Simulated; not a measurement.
**LuTe: stiffness from a series of strains**

```xyz
2
Lattice="0.0000 2.9805 2.9805 2.9805 0.0000 2.9805 2.9805 2.9805 0.0000" Properties=species:S:1:pos:R:3 pbc="T T T"
Lu    0.0000    0.0000    0.0000
Te    2.9805    2.9805    2.9805
```

Atom numbers follow the list: Lu1, Te2.

The cell is COD entry 1538178, as deposited and not checked against the literature; nothing was relaxed.

No spin–orbit coupling, which matters for the heavy atoms here.

Method: DFT, PBEsol, all-electron LAPW, scalar-relativistic.

Sampling and basis: a Γ-centred 12×12×12 k mesh, Fermi–Dirac smearing of 0.03 eV, basis error target 1 meV/atom, no spin polarisation.

The strain is applied along the Cartesian axes of the cell as listed (the other components stay zero). Fractional coordinates are held (clamped ions).

σ is the change of stress from the unstrained cell, whose pressure is -0.39 GPa (positive in compression); in σ tension is positive, so slopes are stress–strain coefficients at that pressure. In a metal the k mesh adds noise.

Only quantities that a quadratic follows smoothly over the whole series are listed; rougher ones are left out.

```
εxx = εyy  σzz (GPa)  σxx (GPa)
  -0.0200      -0.36      -4.71
   0.0000       0.00       0.00
   0.0100       0.20       1.91
   0.0200       0.43       3.53
```

Q: Fit the series and read off the stiffness at zero strain.

A: Least-squares fits y = p0 + p1 x + p2 x² to the rows give σzz (GPa): p1 = 19.7, p2 = 93; σxx (GPa): p1 = 206, p2 = -1500. So 2 C12 = 20 GPa and C11 + C12 = 206 GPa.

Q: One run, at εxx = εyy = -0.0100, is withheld. Predict its row.

A: The fits give -0.19, -2.21; the run gave -0.18, -2.20.

Timing: 5 timed runs behind this (inputs of 2 atoms) took 36 to 74 s of wall time each (median 72 s), on one thread of Arm Neoverse V2. Launch command: `dft run input.yaml --threads 1 --pin off --max-ram 3072MiB --backend cpu --events-out ev --progress --plain --runs-dir out`. The hosts were shared, and the program was a development build.
